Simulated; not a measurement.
# FeO (Wuestite) (R-3m): notebook

One crystal, FeO (Wuestite), is run at these levels: LDA; tasks: single point, equation of state.

Program: an electronic-structure code. These are calculated values, not measurements. Logs are shortened: lines on timing, memory, paths and dates and some standing lists are left out, and cuts for length are marked.

## (1) The crystal as given

It takes space group R-3m (No. 166, trigonal). The conventional cell has a = 3.038 Å, b = 3.038 Å, c = 7.559 Å, α = 90.00°, β = 90.00°, γ = 120.00°. Fe (site symmetry -3m) has 6 O at 2.16 Å as nearest neighbours. Around O (site symmetry -3m) lie 6 Fe at 2.16 Å.

## (2) Single point, LDA, collinear spin, ferromagnetic start, 9.46 Å³/atom (volume scaled by 0.94)

input.yaml

```yaml
crystal:
  lattice:
    - [1.4878158575, 0.8589908858, 2.4681429078]
    - [-1.4878158575, 0.8589908858, 2.4681429078]
    - [0.0, -1.7179817717, 2.4681429078]
  atoms:
    - { symbol: Fe, position: [0.0, 0.0, 0.0], spin: 3.0 }
    - { symbol: O, position: [0.5, 0.5, 0.5] }
hamiltonian:
  xc: lda
  pseudopotentials: { kind: paw }
magnetization:
  spin_polarized: true
kpoints:
  mp_grid: { grid: [11, 11, 11] }
scf:
  occupations: { method: fermi_dirac, width: 0.05 }
output:
  forces: true
  stress: true
  eigenvalues: true
  write_density: true
  write_potential: true
  elf: true
  volumetric_format: npy
```

Potentials or basis: built-in PAW.

On the command line:

```
$ dft run input.yaml --threads 2 --pin off --max-ram 5632MiB --backend cpu --events-out ev --progress --plain --runs-dir out
```

Standard output:

```text
Warning: RAYON_NUM_THREADS=2 ignored (pool sized by the plan → 2); use --threads N
Engine: dft, x86_64-unknown-linux-gnu
Pseudopotentials: kind: paw
Pseudopotential: Fe, paw, valence charge 16, recommended cutoff 420 eV (normal), Fe.paw
Pseudopotential: O, paw, valence charge 6, recommended cutoff 420 eV (normal), O.paw
Functional definition: SPW92
  exchange = slater_x
  correlation = pw_c
Crystal: 2 atoms, lattice volume = 18.926 Å³
Basis set: ecut = 420 eV, 339 PW (Γ)
Bands: 17, of which v1, the nominal top of the filled ones, is band 11 counted from 1 (10 counted from 0)
Symmetry: 12 space group operations
Space group: R-3m (ITA 166), of the structure as read, at distance tolerance 2.7e-5 Å
Magnetic group: BNS 166.97 (UNI 1327), of the structure as read, at distance tolerance 2.7e-5 Å
k-points: 146 of 1331
Non-local potential: Fe, projectors of the file, l = 0: 3, l = 1: 2, l = 2: 3, l = 3: 1
Non-local potential: O, projectors of the file, l = 0: 2, l = 1: 2, l = 2: 1
PAW form: soft (Blöchl's): semilocal exchange-correlation on the pseudo side does not see the compensation charge
PAW frozen core: Fe, regenerated for the run's functional, and the local potential with it (the file was generated under x = pbe(κ = 0.804, μ = 0.2195149727645171), c = pbe(β = 0.06672455060314922))
PAW frozen core: O, regenerated for the run's functional, and the local potential with it (the file was generated under x = pbe(κ = 0.804, μ = 0.2195149727645171), c = pbe(β = 0.06672455060314922))
PAW one-centre angular grid: Fe, 590 points (default); XC on 64 Gauss nodes
PAW one-centre angular grid: O, 110 points (default); XC on 64 Gauss nodes
Initial density: superposition of atomic densities (chi_scale 0.1, normalization cell, long waves kept (reshape's long-wave potential 0.00 eV rms))
Starting moments: Σ|m| = 3 μB on 1 of 2 sites
Initial wavefunctions: pseudopotential atomic-orbital guess
Functional: x = slater, c = lda
SCF iter   1: F=—  HF=-4973.679454 eV  |F-HF|=—  |Δ(HF+E_count)|=         —  Δρ=1.20e-1 (↑1.20e-1 ↓6.53e-2)  dr2=3.49e0  dr2_m=6.44e-1  M=3.434 μB ∫|m|=3.434 μB  β_m=0.30  ethr=3.10e-3  ⟨swp⟩=4.2  Hψ=20562  notcnv=0
Mixer restart at iter 1: flushing history
preconditioner: auto → none  [metal: Δε(μ)=0.017 eV  Ē_g=13.357 eV  σ=0.050 eV  W_gap=0.08  n_scr=8 (ndim 8)  ℏωp=31.9 eV  f_vac=0.000  D(μ)=2.88/eV (n_scr^D=58)  sad-step TF]
SCF iter   2: F=—  HF=-4974.048976 eV  |F-HF|=—  |Δ(HF+E_count)|=   3.70e-1  Δρ=8.83e-2 (↑8.83e-2 ↓6.13e-2)  dr2=4.55e-1  dr2_m=8.79e-1  M=3.831 μB ∫|m|=3.831 μB  β_m=0.49  ethr=3.10e-3  ⟨swp⟩=2.7  Hψ=11127  notcnv=0  defer=120
SCF iter   3: F=—  HF=-4974.192815 eV  |F-HF|=—  |Δ(HF+E_count)|=   1.44e-1  Δρ=2.98e-2 (↑2.91e-2 ↓2.98e-2)  dr2=9.76e-2  dr2_m=1.22e-1  M=3.864 μB ∫|m|=3.865 μB  β_m=0.61  ethr=2.07e-3  ⟨swp⟩=2.0  Hψ=8698  notcnv=0  defer=132
SCF iter   4: F=—  HF=-4974.238330 eV  |F-HF|=—  |Δ(HF+E_count)|=         —  Δρ=1.17e-2 (↑1.17e-2 ↓4.77e-3)  dr2=9.95e-3  dr2_m=1.00e-2  M=3.963 μB ∫|m|=3.967 μB  β_m=0.61  ethr=4.43e-4  ⟨swp⟩=2.7  Hψ=8857  notcnv=0  defer=132
Mixer restart at iter 4: flushing history
SCF iter   5: F=—  HF=-4974.242280 eV  |F-HF|=—  |Δ(HF+E_count)|=   3.95e-3  Δρ=4.94e-3 (↑1.78e-3 ↓4.94e-3)  dr2=2.85e-3  dr2_m=1.01e-3  M=3.957 μB ∫|m|=3.960 μB  β_m=0.64  ethr=4.52e-5  ⟨swp⟩=2.1  Hψ=10899  notcnv=0  defer=141
SCF iter   6: F=—  HF=-4974.242477 eV  |F-HF|=—  |Δ(HF+E_count)|=   1.97e-4  Δρ=3.49e-3 (↑3.49e-3 ↓1.09e-3)  dr2=1.07e-3  dr2_m=7.65e-4  M=3.965 μB ∫|m|=3.969 μB  β_m=0.61  ethr=1.30e-5  ⟨swp⟩=2.0  Hψ=9501  notcnv=0  defer=141
SCF iter   7: F=—  HF=-4974.242144 eV  |F-HF|=—  |Δ(HF+E_count)|=   3.33e-4  Δρ=1.35e-3 (↑8.86e-4 ↓1.35e-3)  dr2=5.85e-4  dr2_m=6.61e-5  M=3.968 μB ∫|m|=3.972 μB  β_m=0.51  ethr=4.89e-6  ⟨swp⟩=2.0  Hψ=9343  notcnv=0  defer=141
SCF iter   8: F=—  HF=-4974.242103 eV  |F-HF|=—  |Δ(HF+E_count)|=   4.05e-5  Δρ=2.92e-4 (↑2.92e-4 ↓1.24e-4)  dr2=6.96e-6  dr2_m=3.33e-6  M=3.968 μB ∫|m|=3.972 μB  β_m=0.69  ethr=2.66e-6  ⟨swp⟩=2.1  Hψ=7094  notcnv=0  defer=141
SCF iter   9: F=—  HF=-4974.242104 eV  |F-HF|=—  |Δ(HF+E_count)|=   2.43e-7  Δρ=5.84e-5 (↑5.84e-5 ↓1.67e-5)  dr2=4.84e-7  dr2_m=1.25e-7  M=3.967 μB ∫|m|=3.972 μB  β_m=0.84  ethr=3.16e-8  ⟨swp⟩=2.0  Hψ=7010  notcnv=0  defer=141
SCF iter  10: F=—  HF=-4974.242103 eV  |F-HF|=—  |Δ(HF+E_count)|=   1.06e-7  Δρ=3.15e-6 (↑3.15e-6 ↓2.29e-6)  dr2=2.96e-9  dr2_m=2.03e-10  M=3.967 μB ∫|m|=3.972 μB  β_m=0.84  ethr=2.20e-9  ⟨swp⟩=2.2  Hψ=6460  notcnv=0  defer=141
SCF iter  11: F=-4974.242103 eV  HF=-4974.242103 eV  |F-HF|=3.94e-10  |Δ(HF+E_count)|=  7.99e-10  Δρ=1.12e-6 (↑6.46e-7 ↓1.12e-6)  dr2=4.54e-10  dr2_m=4.51e-11  M=3.967 μB ∫|m|=3.972 μB  ethr=1.35e-11  ⟨swp⟩=5.7  Hψ=25564  notcnv=0
SCF 1 converged in 11 iterations: F = -4974.242103 eV  dr2 = 4.54e-10
SCF converged after 11 iterations
Magnetization: 3.9675 μB (12.9837 up, 9.0163 down)
Absolute magnetization: 3.9716 μB (∫|ρ↑−ρ↓|, with the PAW one-centre terms)
Spin contamination: 0.0100 ħ² per cell (⟨S²⟩ above its minimum at these occupations)
Per-site moments (μB) at R_I (Å): [(3.369591365202947, 0.8725514635864967), (0.34230061376695464, 0.8725514635864967)]
Free energy (F): -4974.242103 eV
Harris-Foulkes:  -4974.242103 eV  (|F-HF|=3.94e-10)
Internal energy: -4974.229071 eV  (E = F + TS)
E sigma→0 (E₀):  -4974.235587 eV
Entropy (-TS):   -0.013032 eV (-6.516 meV/atom)
Fermi energy:    15.242977 eV
--- Per-component energies (eV) ---
  E_band       = -249.307093
  E_kinetic    = 516.472311
  E_local      = -2526.472572  (includes V_loc(G=0)·N_el)
  E_nonlocal   = 284.389138
  E_hartree    = 1028.975153
  E_xc         = -186.367056
  E_vxc        = -240.577407  (∫ρ·V_xc dr)
  E_paw        = -1457.074814  (= ΣΔE_a)
  E_vpaw       = -341.071907  (= ΣTr[D̂ρ^β])
  E_aug_tail   = 0.003263  (compensation charges beyond the density's cutoff)
  E_ewald      = -2634.652950
  E_core_change = 0.498457  (= ΣΔE_core)
  E_smearing   = -0.013032  (= −TS)
  E_closure    = -0.000000  (closes the sum)
  Σ components = -4974.242103   (vs F -4974.242103, Δ=0.00e0)
--- Forces (eV/Å), atoms counted from 1 ---
  atom   1  Fe     0.00000000    -0.00000000    -0.00000000
  atom   2  O      0.00000000     0.00000000    -0.00000000
  max |Σ_I F_I| component: 8.68e-30 eV/Å
--- Stress (GPa, compression-positive) ---
       -5.583039       0.000000       0.000000
        0.000000      -5.583039       0.000000
        0.000000       0.000000      -6.443447
  P = ⅓ Tr σ = -5.8698 GPa (-58.698 kbar)
--- Band table (eV; the first three rows and the last of 292) ---
  k-point 0 ↑: bands = ["-73.6907", "-40.1045", "-40.0921", "-40.0921", "-5.7464", "11.1028", "11.2095", "11.2095", "11.4038", "11.4767", "11.4767", "11.7727", "11.7727", "15.6638", "30.5374", "32.3215", "32.7366"]
  k-point 1 ↑: bands = ["-73.6901", "-40.1059", "-40.0972", "-40.0929", "-5.6503", "10.3256", "10.4306", "10.5118", "11.5177", "11.5673", "11.8115", "12.4661", "12.4916", "16.2308", "29.3714", "32.1373", "32.4883"]
  k-point 2 ↑: bands = ["-73.6884", "-40.1158", "-40.1046", "-40.0950", "-5.3817", "8.9990", "9.6211", "9.7106", "11.7091", "11.7585", "12.0741", "13.3966", "13.4097", "17.4098", "27.4303", "31.1832", "31.4695"]
  k-point 145 ↓: bands = ["-69.7310", "-36.3425", "-36.2734", "-36.2692", "-3.7564", "6.8608", "9.6747", "9.7941", "15.5698", "15.6442", "15.8416", "17.7244", "18.0582", "20.7001", "24.9474", "28.4148", "29.3246"]
```

It took 13 s on 2 threads of Intel Xeon at 2.50GHz (Skylake/Cascade Lake), shared host; peak memory 0.39 GiB.

What came out:

| Property | Result |
| --- | --- |
| Free energy | -4974.2421 eV |
| Pressure | -5.9 GPa |
| Band gap on the k mesh | none (metal or under the smearing width) |
| Net moment | 3.97 μB per cell |
| Absolute moment | 3.97 μB per cell |
| Site moments | Fe +3.37; O +0.34 μB |

Caveat: the pressure holds a Pulay correction of +0.9 GPa for the finite cutoff; a cell with one magnetic atom can't hold antiferromagnetic order, which such compounds often take; semilocal functionals often make such compounds metallic where correlation or magnetic order opens a gap, which also shifts bond lengths; the PAW data sets come from PBE, with cores solved anew for the run's functional, which leaves a small shift of forces and pressure.

## (3) Single point, LDA, collinear spin, ferromagnetic start, 9.66 Å³/atom (volume scaled by 0.96)

input.yaml

```yaml
crystal:
  lattice:
    - [1.4982937792, 0.8650403168, 2.4855247686]
    - [-1.4982937792, 0.8650403168, 2.4855247686]
    - [0.0, -1.7300806335, 2.4855247686]
  atoms:
    - { symbol: Fe, position: [0.0, 0.0, 0.0], spin: 3.0 }
    - { symbol: O, position: [0.5, 0.5, 0.5] }
hamiltonian:
  xc: lda
  pseudopotentials: { kind: paw }
magnetization:
  spin_polarized: true
kpoints:
  mp_grid: { grid: [11, 11, 11] }
scf:
  occupations: { method: fermi_dirac, width: 0.05 }
output:
  forces: true
  stress: true
  eigenvalues: true
```

Potentials or basis: built-in PAW.

On the command line:

```
$ dft run input.yaml --threads 2 --pin off --max-ram 5632MiB --backend cpu --events-out ev --progress --plain --runs-dir out
```

Wall time 11 s (2 threads of Intel Xeon at 2.50GHz (Skylake/Cascade Lake), shared host); peak memory 0.39 GiB.

Results (log left out):

```
Free energy            : -4974.2226 eV
Pressure               : -9.6 GPa
Band gap on the k mesh : none (metal or under the smearing width)
Net moment             : 3.99 μB per cell
Absolute moment        : 4.00 μB per cell
Site moments           : Fe +3.40; O +0.34 μB
```

Caveat: the pressure holds a Pulay correction of +0.9 GPa for the finite cutoff; a cell with one magnetic atom can't hold antiferromagnetic order, which such compounds often take; semilocal functionals often make such compounds metallic where correlation or magnetic order opens a gap, which also shifts bond lengths; the PAW data sets come from PBE, with cores solved anew for the run's functional, which leaves a small shift of forces and pressure.

## (4) Single point, LDA, collinear spin, ferromagnetic start, 9.87 Å³/atom (volume scaled by 0.98)

input.yaml, as its differences from that of step 3:

```diff
@@ -2,5 +2,5 @@
   lattice:
-    - [1.4982937792, 0.8650403168, 2.4855247686]
-    - [-1.4982937792, 0.8650403168, 2.4855247686]
-    - [0.0, -1.7300806335, 2.4855247686]
+    - [1.5086271663, 0.8710063006, 2.5026668604]
+    - [-1.5086271663, 0.8710063006, 2.5026668604]
+    - [0.0, -1.7420126011, 2.5026668604]
   atoms:
```

On the command line:

```
$ dft run input.yaml --threads 2 --pin off --max-ram 5632MiB --backend cpu --events-out ev --progress --plain --runs-dir out
```

Run time: 11 s. Hardware: 2 threads of Intel Xeon at 2.50GHz (Skylake/Cascade Lake), shared host; peak memory 0.39 GiB.

Results (log left out):

* Free energy: -4974.1938 eV
* Pressure: -13.2 GPa
* Band gap on the k mesh: none (metal or under the smearing width)
* Net moment: 4.00 μB per cell
* Absolute moment: 4.00 μB per cell
* Site moments: Fe +3.41; O +0.34 μB

Caveat: the pressure holds a Pulay correction of +0.9 GPa for the finite cutoff; a cell with one magnetic atom can't hold antiferromagnetic order, which such compounds often take; semilocal functionals often make such compounds metallic where correlation or magnetic order opens a gap, which also shifts bond lengths; the PAW data sets come from PBE, with cores solved anew for the run's functional, which leaves a small shift of forces and pressure.

## (5) Single point, LDA, collinear spin, ferromagnetic start, 10.07 Å³/atom

input.yaml, as its differences from that of step 4:

```diff
@@ -2,5 +2,5 @@
   lattice:
-    - [1.5086271663, 0.8710063006, 2.5026668604]
-    - [-1.5086271663, 0.8710063006, 2.5026668604]
-    - [0.0, -1.7420126011, 2.5026668604]
+    - [1.5188209023, 0.8768916568, 2.5195772846]
+    - [-1.5188209023, 0.8768916568, 2.5195772846]
+    - [0.0, -1.7537833136, 2.5195772846]
   atoms:
```

On the command line:

```
$ dft run input.yaml --threads 2 --pin off --max-ram 5632MiB --backend cpu --events-out ev --progress --plain --runs-dir out
```

Run time: 11 s. Hardware: 2 threads of Intel Xeon at 2.50GHz (Skylake/Cascade Lake), shared host; peak memory 0.39 GiB.

It converged, with:

| Property | Result |
| --- | --- |
| Free energy | -4974.1564 eV |
| Pressure | -16.4 GPa |
| Band gap on the k mesh | none (metal or under the smearing width) |
| Net moment | 4.00 μB per cell |
| Absolute moment | 4.00 μB per cell |
| Site moments | Fe +3.42; O +0.34 μB |

Caveat: the pressure holds a Pulay correction of +0.9 GPa for the finite cutoff; a cell with one magnetic atom can't hold antiferromagnetic order, which such compounds often take; semilocal functionals often make such compounds metallic where correlation or magnetic order opens a gap, which also shifts bond lengths; the PAW data sets come from PBE, with cores solved anew for the run's functional, which leaves a small shift of forces and pressure.

## (6) Single point, LDA, collinear spin, ferromagnetic start, 10.27 Å³/atom (volume scaled by 1.02)

input.yaml, as its differences from that of step 5:

```diff
@@ -2,5 +2,5 @@
   lattice:
-    - [1.5188209023, 0.8768916568, 2.5195772846]
-    - [-1.5188209023, 0.8768916568, 2.5195772846]
-    - [0.0, -1.7537833136, 2.5195772846]
+    - [1.528879612, 0.8826990556, 2.5362637132]
+    - [-1.528879612, 0.8826990556, 2.5362637132]
+    - [0.0, -1.7653981111, 2.5362637132]
   atoms:
```

Potentials or basis: built-in PAW.

On the command line:

```
$ dft run input.yaml --threads 2 --pin off --max-ram 5632MiB --backend cpu --events-out ev --progress --plain --runs-dir out
```

Wall time 10 s (2 threads of Intel Xeon at 2.50GHz (Skylake/Cascade Lake), shared host); peak memory 0.4 GiB.

It converged, with:

```yaml
Free_energy: -4974.1114 eV
Pressure: -19.3 GPa
Band_gap_on_the_k_mesh: none (metal or under the smearing width)
Net_moment: 4.00 μB per cell
Absolute_moment: 4.01 μB per cell
Site_moments: Fe +3.43; O +0.33 μB
```

Caveat: the pressure holds a Pulay correction of +0.8 GPa for the finite cutoff; a cell with one magnetic atom can't hold antiferromagnetic order, which such compounds often take; semilocal functionals often make such compounds metallic where correlation or magnetic order opens a gap, which also shifts bond lengths; the PAW data sets come from PBE, with cores solved anew for the run's functional, which leaves a small shift of forces and pressure.

## (7) Single point, LDA, collinear spin, ferromagnetic start, 10.47 Å³/atom (volume scaled by 1.04)

input.yaml, as its differences from that of step 6:

```diff
@@ -2,5 +2,5 @@
   lattice:
-    - [1.528879612, 0.8826990556, 2.5362637132]
-    - [-1.528879612, 0.8826990556, 2.5362637132]
-    - [0.0, -1.7653981111, 2.5362637132]
+    - [1.5388076799, 0.8884310282, 2.5527334195]
+    - [-1.5388076799, 0.8884310282, 2.5527334195]
+    - [0.0, -1.7768620564, 2.5527334195]
   atoms:
@@ -21 +21,5 @@
   eigenvalues: true
+  write_density: true
+  write_potential: true
+  elf: true
+  volumetric_format: npy
```

On the command line:

```
$ dft run input.yaml --threads 2 --pin off --max-ram 5632MiB --backend cpu --events-out ev --progress --plain --runs-dir out
```

Run time: 12 s. Hardware: 2 threads of Intel Xeon at 2.50GHz (Skylake/Cascade Lake), shared host; peak memory 0.41 GiB.

It converged, with:

| Quantity | Value |
| --- | --- |
| Free energy | -4974.0597 eV |
| Pressure | -21.9 GPa |
| Band gap on the k mesh | none (metal or under the smearing width) |
| Net moment | 4.00 μB per cell |
| Absolute moment | 4.01 μB per cell |
| Site moments | Fe +3.44; O +0.33 μB |

Caveat: the pressure holds a Pulay correction of +0.8 GPa for the finite cutoff; a cell with one magnetic atom can't hold antiferromagnetic order, which such compounds often take; semilocal functionals often make such compounds metallic where correlation or magnetic order opens a gap, which also shifts bond lengths; the PAW data sets come from PBE, with cores solved anew for the run's functional, which leaves a small shift of forces and pressure.

## (8) Single point, LDA, collinear spin, ferromagnetic start, 10.67 Å³/atom (volume scaled by 1.06)

input.yaml

```yaml
crystal:
  lattice:
    - [1.5486092669, 0.8940899771, 2.5689933065]
    - [-1.5486092669, 0.8940899771, 2.5689933065]
    - [0.0, -1.7881799543, 2.5689933065]
  atoms:
    - { symbol: Fe, position: [0.0, 0.0, 0.0], spin: 3.0 }
    - { symbol: O, position: [0.5, 0.5, 0.5] }
hamiltonian:
  xc: lda
  pseudopotentials: { kind: paw }
magnetization:
  spin_polarized: true
kpoints:
  mp_grid: { grid: [11, 11, 11] }
scf:
  occupations: { method: fermi_dirac, width: 0.05 }
output:
  forces: true
  stress: true
  eigenvalues: true
```

On the command line:

```
$ dft run input.yaml --threads 2 --pin off --max-ram 5632MiB --backend cpu --events-out ev --progress --plain --runs-dir out
```

It took 10 s on 2 threads of Intel Xeon at 2.50GHz (Skylake/Cascade Lake), shared host; peak memory 0.4 GiB.

Results (log left out):

```yaml
Free_energy: -4974.0018 eV
Pressure: -24.1 GPa
Band_gap_on_the_k_mesh: none (metal or under the smearing width)
Net_moment: 4.00 μB per cell
Absolute_moment: 4.01 μB per cell
Site_moments: Fe +3.45; O +0.33 μB
```

Caveat: the pressure holds a Pulay correction of +0.8 GPa for the finite cutoff; a cell with one magnetic atom can't hold antiferromagnetic order, which such compounds often take; semilocal functionals often make such compounds metallic where correlation or magnetic order opens a gap, which also shifts bond lengths; the PAW data sets come from PBE, with cores solved anew for the run's functional, which leaves a small shift of forces and pressure.

## (9) Equation of state, LDA, collinear spin, ferromagnetic start

Potentials or basis: built-in PAW.

This step only gathers the single runs of the series.

Results:

* Equilibrium volume: 9.21 Å³/atom (rough: see the caveat)
* Bulk modulus at fixed shape and positions: 219 GPa (rough)

Energy against volume, from the lowest point:
| volume (Å³/atom) | energy (meV/atom) |
| --- | --- |
| 9.463 | 0.00 |
| 9.664 | 9.76 |
| 9.866 | 24.16 |
| 10.067 | 42.84 |
| 10.268 | 65.33 |
| 10.470 | 91.21 |
| 10.671 | 120.15 |

Caveat: the minimum lies near or beyond the end of the volumes run; the cell was scaled at fixed shape and fractional positions, which overstates the stiffness of a crystal with free parameters, most of all of layers and chains.
